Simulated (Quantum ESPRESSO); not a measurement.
ReB2:

```
CELL_PARAMETERS angstrom
2.90000 0.00000 0.00000
-1.45000 2.51147 0.00000
0.00000 0.00000 7.47800
ATOMIC_POSITIONS crystal
Re 0.66667 0.33333 0.75000
Re 0.33333 0.66667 0.25000
B 0.66667 0.33333 0.45200
B 0.33333 0.66667 0.95200
B 0.66667 0.33333 0.04800
B 0.33333 0.66667 0.54800
```

Base run:

* Program: Quantum ESPRESSO 7.5
* Functional: PBEsol
* Potentials or basis: GBRV 1.5 PBEsol
* Cutoff: 612 eV
* Density cutoff: 4898 eV
* k mesh: 11 × 11 × 4
* Occupations: fermi-dirac, width 0.05 eV
* Spin: no spin polarisation

Its results: band gap on the k mesh none (metal or under the smearing width); pressure -3.4 GPa; largest force 0.044 eV/Å.

Problem. The run is repeated on the same cell with these changes: functional from PBEsol to LDA; potentials or basis from GBRV 1.5 PBEsol to GBRV 1.5 LDA. What comes out?

Solution. Band gap on the k mesh none (metal or under the smearing width); pressure -8.9 GPa; largest force 0.018 eV/Å.

Caveats: spin-orbit coupling is left out, which moves the levels of the heavy elements.

Wall-clock times with 6 atoms in the input: PBEsol band structure, 63 s; LDA band structure, 73 s. They ran on 2 MPI ranks of Arm Neoverse V2. This isn't a like-for-like benchmark. The hosts were shared with other jobs.
